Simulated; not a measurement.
Input for the program (plane-wave DFT, PAW):

```yaml
crystal:
  lattice:
    - [3.0227195982, 0.0, 0.0]
    - [-1.5113597991, 2.6177519606, 0.0]
    - [0.0, 0.0, 4.7839240408]
  atoms:
    - { symbol: Zr, position: [0.0, 0.0, 0.0] }
    - { symbol: Ti, position: [0.33333333, 0.66666667, 0.5] }
basis:
  ecutwfc: 420
kpoints:
  mp_grid: { grid: [15, 15, 8] }
hamiltonian:
  xc: pbesol
scf:
  occupations: { method: gaussian, width: 0.1 }
output:
  forces: true
  stress: true
  eigenvalues: true
```

It can be run as
```bash
dft run input.yaml --threads 1 --pin off --backend cpu --events-out ev --progress --plain --runs-dir out  # memory cap (--max-ram) not shown
```

These are results of an electronic-structure code, DFT PBEsol, scalar-relativistic, plane waves, PAW, not measurements.

From the run's log, abridged:

```
Pseudopotentials: kind: paw
Pseudopotential: Zr, paw, valence charge 12, recommended cutoff 420 eV (normal)
Pseudopotential: Ti, paw, valence charge 12, recommended cutoff 420 eV (normal)
Functional definition: PBEsol
Crystal: 2 atoms, lattice volume = 37.854 Å³
Basis set: ecut = 420 eV, 723 PW (Γ), exchange–correlation on 48×48×64 points (8 copies of the dense FFT grid, shifted against one another)
Bands: 16, of which v1, the nominal top of the filled ones, is band 12 counted from 1 (11 counted from 0)
Symmetry: 12 space group operations
Space group: P-6m2 (ITA 187), of the structure as read, at distance tolerance 3.4e-5 Å
k-points: 135 of 1800 (time reversal used)
Initial density: superposition of atomic densities (neutral atoms: chi_scale 0, normalization atom), corrected by the library's trained network
Initial wavefunctions: pseudopotential atomic-orbital guess
Functional: x = pbesol(κ = 0.804, μ = 0.12345679), c = pbesol(β = 0.046)
SCF iter   1: F=—  HF=-6602.368945 eV  |F-HF|=—  |Δ(HF+E_count)|=         —  Δρ=5.11e-3  dr2=1.01e-2  ethr=1.77e-3  ⟨swp⟩=4.6  Hψ=8968  notcnv=0
SCF iter   2: F=—  HF=-6602.367041 eV  |F-HF|=—  |Δ(HF+E_count)|=   1.90e-3  Δρ=3.16e-3  dr2=8.03e-3  ethr=4.23e-5  ⟨swp⟩=1.3  Hψ=3454  notcnv=0
SCF iter   3: F=—  HF=-6602.366262 eV  |F-HF|=—  |Δ(HF+E_count)|=   7.79e-4  Δρ=1.15e-3  dr2=8.34e-4  ethr=3.35e-5  ⟨swp⟩=2.0  Hψ=2596  notcnv=0
SCF iter   4: F=—  HF=-6602.366122 eV  |F-HF|=—  |Δ(HF+E_count)|=   1.39e-4  Δρ=6.24e-4  dr2=3.78e-4  ethr=3.47e-6  ⟨swp⟩=2.0  Hψ=2732  notcnv=0
SCF iter   5: F=—  HF=-6602.366096 eV  |F-HF|=—  |Δ(HF+E_count)|=   2.61e-5  Δρ=2.50e-4  dr2=5.81e-5  ethr=1.58e-6  ⟨swp⟩=1.0  Hψ=2152  notcnv=0
SCF iter   6: F=—  HF=-6602.366120 eV  |F-HF|=—  |Δ(HF+E_count)|=   2.33e-5  Δρ=5.96e-5  dr2=3.10e-6  ethr=2.42e-7  ⟨swp⟩=1.1  Hψ=2180  notcnv=0  defer=1
SCF iter   7: F=-6602.366119 eV  HF=-6602.366119 eV  |F-HF|=3.99e-8  |Δ(HF+E_count)|=   1.95e-7  Δρ=7.25e-6  dr2=4.79e-8  ethr=4.17e-10  ⟨swp⟩=3.1  Hψ=8168  notcnv=0
SCF 1 converged in 7 iterations: F = -6602.366119 eV  dr2 = 4.79e-8
SCF converged after 7 iterations
Free energy (F): -6602.366119 eV
Harris-Foulkes:  -6602.366119 eV  (|F-HF|=3.99e-8)
Internal energy: -6602.357171 eV  (E = F + TS)
E sigma→0 (E₀):  -6602.361645 eV
Entropy (-TS):   -0.008949 eV (-4.474 meV/atom)
Fermi energy:    14.751888 eV
--- Per-component energies (eV) ---
  E_band       = -225.243392
  E_kinetic    = 608.720105
  E_local      = -1390.872584  (includes V_loc(G=0)·N_el)
  E_nonlocal   = 92.363558
  E_hartree    = 515.255065
  E_xc         = -258.197118
  E_vxc        = -313.241201  (∫ρ·V_xc dr)
  E_paw        = -3923.053718  (= ΣΔE_a)
  E_vpaw       = -252.722242  (= ΣTr[D̂ρ^β])
  E_aug_tail   = 0.000138  (compensation charges beyond the density's cutoff)
  E_ewald      = -2246.877721
  E_core_change = 0.305105  (= ΣΔE_core)
  E_smearing   = -0.008949  (= −TS)
--- Forces (eV/Å), atoms counted from 1 ---
  atom   1  Zr     0.00000000     0.00000000     0.00000000
  atom   2  Ti     0.00000000     0.00000000     0.00000000
--- Stress (GPa, compression-positive) ---
        4.127177       0.000000       0.000000
        0.000000       4.127177       0.000000
        0.000000       0.000000       4.880716
  P = ⅓ Tr σ = 4.3784 GPa (43.784 kbar)
--- Band table (eV; the first three rows and the last of 135) ---
  k-point 0: bands = ["-41.8280", "-33.5371", "-18.3000", "-17.9663", "-17.9663", "-11.6713", "-10.9743", "-10.9743", "8.7685", "11.6907", "15.5234", "15.5234", "15.7019", "16.1048", "16.3084", "16.3084"]
  k-point 1: bands = ["-41.8280", "-33.5375", "-18.2954", "-17.9662", "-17.9662", "-11.6814", "-10.9745", "-10.9745", "8.9129", "11.6805", "15.4592", "15.4592", "15.6025", "15.8449", "16.1062", "16.1062"]
  k-point 2: bands = ["-41.8278", "-33.5385", "-18.2842", "-17.9661", "-17.9661", "-11.7058", "-10.9749", "-10.9749", "9.3267", "11.5908", "15.2441", "15.3638", "15.3638", "15.3920", "15.8583", "15.8583"]
  k-point 134: bands = ["-41.7687", "-33.3226", "-18.2281", "-18.2211", "-18.2159", "-11.8669", "-11.8518", "-11.4694", "13.0632", "13.0723", "13.6828", "13.7793", "14.6319", "14.8703", "16.6187", "16.7045"]
```

Self-consistency was reached.

The PBEsol single point behind this (2 atoms in its input) took 7 s (wall time) on one thread (processor not recorded). The program was a development build.
